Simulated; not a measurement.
# Ideal shear of a crystal plane in Al$_{2}$O$_{3}$

Level of theory: DFT LDA, scalar-relativistic, plane waves, PAW. The runs took a 420 eV cutoff, a Γ-centred 8×5×3 mesh and Gaussian smearing (0.05 eV). No spin polarisation. Energies are free energies at this smearing, counted from the undisturbed cell; pressure is positive in compression.

Reference structure (relaxed at this level; this form isn't the usual structure):

```
Al O
1.0
     0.00000    0.00000   -2.97459
    -4.59259    0.00000    0.00000
     0.00000    9.57312    0.00000
Al O
4 6
Direct
  0.50000 0.58612 0.74650
  0.50000 0.41388 0.08450
  0.00000 0.08612 0.58450
  0.00000 0.91388 0.24650
  0.50000 0.26844 0.63819
  0.00000 0.00000 0.41550
  0.00000 0.23156 0.13819
  0.00000 0.76844 0.69281
  0.50000 0.73156 0.19281
  0.50000 0.50000 0.91550
```

The cut lies on the cell's a–b face, a (0 1 0) plane (indices in the standard cell, whose axes needn't be the Cartesian ones shown) of area 13.66 Å², between layers 1.62 Å apart. Vector c is tilted by f times 0·a + 1·b (length 4.593 Å) with the atoms' Cartesian places fixed: one unrelaxed fault a cell. The traction is dγ/du, the slope of γ against the slip u in Å.

```csv
f,γ (mJ/m²),traction (GPa)
0.0000,0,0.0
0.0833,174,7.1
0.1667,495,10.7
0.2500,1099,21.6
0.3333,2107,29.4
0.4167,3204,26.0
0.5000,3968,12.8
0.5833,4142,-4.1
0.6667,3647,-21.3
0.7500,2595,-32.3
0.8333,1322,-32.0
0.9167,326,-18.0
```

Task: Read off the first barrier and the stress needed to climb it, and compare with Frenkel's sinusoid.

Result: The traction changes sign between f = 0.500 and 0.583, so by linear interpolation the first maximum lies at f = 0.563, a slip of 2.59 Å, with γ ≈ 4160 mJ/m², which stands in for the unstable fault energy γ_us, and the steepest sampled slope before it is 29.4 GPa. A sinusoid γ = γ_us sin²(πu/λ) with its maximum there has λ = 5.17 Å and a largest slope πγ_us/λ = 25.3 GPa (1 mJ/m² per Å = 0.01 GPa).

Task: Is there a metastable fault on this line?

Result: Apart from points where γ returns to about zero, no local minimum shows among the samples, so at this sampling the line offers no fault for a dislocation to split on; a fault can still lie off the line.

The cut is rigid; relaxing the faces lowers these energies and usually the stresses.

The gap closes along the scan, which can put kinks into the curve.

Cost: 12 runs of about 2 core-minutes in all, on Intel Xeon Platinum 8488C (Sapphire Rapids) (shared hosts).